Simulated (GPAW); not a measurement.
Crystal: AgI.

```
CELL_PARAMETERS angstrom
0.00000 3.23650 3.23650
3.23650 0.00000 3.23650
3.23650 3.23650 0.00000
ATOMIC_POSITIONS crystal
I 0.75000 0.75000 0.75000
Ag 0.00000 0.00000 0.00000
```

Measurements of this composition are mostly on another form, of space group No. 229.

Base run:

| Quantity | Value |
| --- | --- |
| Program | GPAW 26.7.0 |
| Functional | PBE |
| Potentials or basis | GPAW PAW data sets (gpaw-data 1.2.1) |
| Cutoff | 600 eV |
| Basis | pw |
| k mesh | 7 × 7 × 7 |
| Occupations | fermi-dirac, width 0.05 eV |
| Spin | no spin polarisation |
| Hubbard terms | Ag d U = 4 eV |

Its results: band gap on the k mesh 1.86 eV, direct; pressure 3.4 GPa.

The run is repeated on the same cell with these changes: hubbard terms from Ag d U = 4 eV to none. What comes out?

Band gap on the k mesh 1.34 eV, direct; pressure 2.5 GPa.

The U term pushes filled and empty states of the shell apart.

Caveats: spin-orbit coupling is left out, which moves the levels of the heavy elements.

Of two timed runs behind this (inputs of 2 atoms), the shorter took 61 s of wall time and the longer 62 s, on one thread of Arm Neoverse V1. The hosts were shared, so the times are rough.
